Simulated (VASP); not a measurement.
A run of VASP 6.6.1:

Contents of INCAR:

```
PREC     = Accurate       # precision mode
ENCUT    = 600            # plane-wave cutoff, eV
EDIFF    = 1E-7           # SCF threshold, eV
ISMEAR   = -1             # smearing method
SIGMA    = 0.05           # smearing width, eV
LREAL    = F              # projectors in reciprocal space
LASPH    = T              # aspherical terms in the spheres
NELM     = 120            # most SCF steps
ALGO     = Normal         # electronic algorithm
ISIF     = 3              # what is computed and relaxed
LWAVE    = F              # write WAVECAR
LCHARG   = F              # write CHGCAR
ISPIN    = 2              # spin polarisation
MAGMOM   = 0 0 3          # initial moments
LORBIT   = 11             # projections on sites
LMAXMIX  = 4              # l up to which the mixer works
GGA      = PE             # functional
IBRION   = 2              # ionic algorithm
NSW      = 40             # ionic steps
EDIFFG   = -0.01          # ionic threshold
```

File KPOINTS:

```
Automatic mesh
0
Gamma
  6 6 3
```

File POSCAR:

```
CrBr2
1.0
    3.7446690000     -1.8310550000      0.0000000000
    3.7446690000      1.8310550000      0.0000000000
   -0.7268470000      0.0000000000      6.4659460000
Br Cr
2 1
Direct
    0.3542260000      0.3542260000      0.7667720000
    0.6457740000      0.6457740000      0.2332280000
    0.0000000000      0.0000000000      0.0000000000
```

Potentials or basis: VASP PAW PBE potentials, release 64 (Br, Cr_pv).

The run is started by

```console
$ cat potpaw_PBE.64/Br/POTCAR potpaw_PBE.64/Cr_pv/POTCAR > POTCAR
$ mpirun -np 1 vasp_std > vasp.out
```

Hardware: 1 thread of Intel(R) Xeon(R) 6975P-C (Granite Rapids), on a shared host.

Problem. How long does it take, and how much memory?

Solution. Wall time 15 min on 1 thread of Intel(R) Xeon(R) 6975P-C (Granite Rapids), on a shared host, peak memory 0.39 GiB. Counts: scf iterations 170, k points 34, ion steps 15.
